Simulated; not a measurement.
## Band structure of WN

```xyz
2
Lattice="2.8900 0.0000 0.0000 -1.4450 2.5028 0.0000 0.0000 0.0000 2.8300" Properties=species:S:1:pos:R:3 pbc="T T T"
W     0.0000    1.6685    1.4150
N     0.0000    0.0000    0.0000
```

Atom numbers follow the list: W1, N2.

The cell comes from COD entry 1539264, which wasn't checked; take it as a given geometry.

Spin polarisation is left out, and whether a magnetic state lies lower isn't shown here.

Method: DFT, PBE, all-electron LAPW, Dirac equation with spin-orbit coupling.

The runs use a Γ-centred 16×16×14 k mesh, Fermi–Dirac smearing of 0.03 eV, basis error target 1 meV/atom, no spin polarisation.

Points in fractions of the reciprocal vectors of this cell: Γ (0, 0, 0), M (0.5, 0, 0), K (0.333, 0.333, 0), A (0, 0, 0.5), L (0.5, 0, 0.5), H (0.333, 0.333, 0.5). The path joins them by straight lines in the order Γ–M–K–Γ–A–L–H–A–L; legs that retrace an earlier one aren't tabulated. Energies are in eV from the Fermi level.

Question: Metal or insulator at this level of theory?

Answer: No gap opens: metallic or semimetallic.

Question: Tabulate bands 46 to 53, counted from the lowest band of the run, along the path.

Answer: 
```tsv
k (1/Å)	point	band 46	band 47	band 48	band 49	band 50	band 51	band 52	band 53
0.00	Γ	-6.33	-6.31	-6.31	-4.46	-4.46	0.89	0.89	1.30
0.25		-6.22	-6.02	-6.02	-4.80	-4.80	1.05	1.05	1.34
0.50		-5.81	-5.55	-5.55	-5.45	-5.45	0.44	0.44	1.12
0.75		-6.29	-5.34	-5.34	-5.11	-5.11	0.33	0.33	0.85
1.00		-6.80	-5.42	-5.42	-4.89	-4.89	0.62	0.62	1.21
1.26	M	-6.98	-5.59	-5.59	-4.77	-4.77	0.55	0.55	1.82
1.40		-6.96	-5.97	-5.74	-4.56	-4.43	0.18	0.35	1.63
1.55		-6.92	-6.53	-6.19	-3.99	-3.84	-0.41	-0.17	1.09
1.69		-6.97	-6.90	-6.67	-3.26	-3.07	-0.94	-0.67	0.38
1.83		-7.07	-6.97	-6.88	-2.47	-2.18	-1.31	-1.01	-0.22
1.98	K	-7.22	-6.97	-6.88	-2.03	-1.61	-1.49	-1.12	-0.56
2.27		-6.90	-6.82	-6.71	-2.98	-2.72	-1.05	-0.96	-0.57
2.56		-6.48	-6.26	-5.87	-4.25	-4.10	-0.63	-0.54	-0.11
2.85		-5.77	-5.76	-5.65	-5.25	-5.20	0.08	0.11	0.73
3.14		-6.15	-5.95	-5.93	-4.90	-4.90	0.94	0.99	1.26
3.43	Γ	-6.33	-6.31	-6.31	-4.46	-4.46	0.89	0.89	1.30
3.65		-6.35	-6.22	-6.22	-4.09	-4.09	0.02	0.28	0.28
3.87		-6.07	-6.01	-6.01	-3.05	-3.05	-1.26	-0.86	-0.86
4.10		-5.77	-5.77	-5.72	-2.21	-1.80	-1.80	-1.66	-1.39
4.32		-5.61	-5.61	-5.49	-2.65	-2.27	-1.97	-1.97	-0.12
4.54	A	-5.58	-5.48	-5.48	-2.59	-2.59	-1.98	-1.98	0.41
4.79		-5.83	-5.74	-5.74	-2.90	-2.90	-1.86	-1.86	0.81
5.04		-6.44	-6.37	-6.37	-3.56	-3.56	-0.95	-0.95	1.06
5.29		-7.18	-6.99	-6.99	-3.55	-3.55	0.49	0.49	1.47
5.54		-7.77	-7.41	-7.41	-2.78	-2.78	1.82	1.82	2.20
5.79	L	-7.98	-7.55	-7.55	-2.24	-2.24	2.14	2.14	2.89
5.94		-8.48	-7.06	-7.00	-2.33	-2.28	2.05	2.22	2.89
6.08		-8.79	-6.47	-6.40	-2.48	-2.40	1.95	2.30	3.05
6.23		-8.52	-6.02	-5.94	-2.55	-2.48	1.88	2.36	2.88
6.37		-8.30	-5.77	-5.67	-2.51	-2.45	1.84	2.43	2.68
6.52	H	-8.23	-5.70	-5.59	-2.45	-2.39	1.83	2.49	2.56
6.81		-8.44	-5.87	-5.78	-2.90	-2.85	1.76	2.26	2.81
7.10		-8.52	-6.10	-6.05	-3.70	-3.65	1.28	1.46	1.65
7.39		-7.13	-6.07	-6.06	-3.79	-3.72	-0.56	-0.35	0.96
7.68		-5.95	-5.78	-5.74	-3.04	-2.99	-1.80	-1.72	0.83
7.97	A	-5.58	-5.48	-5.48	-2.59	-2.59	-1.98	-1.98	0.41
```

Cost: the run behind this (2 atoms in its input) took 6.1 min on one thread (processor not recorded). Launch command: `dft run input.yaml --threads 1 --pin off --max-ram 2048MiB --backend cpu --events-out ev --progress --plain --runs-dir out`. The program was a development build.
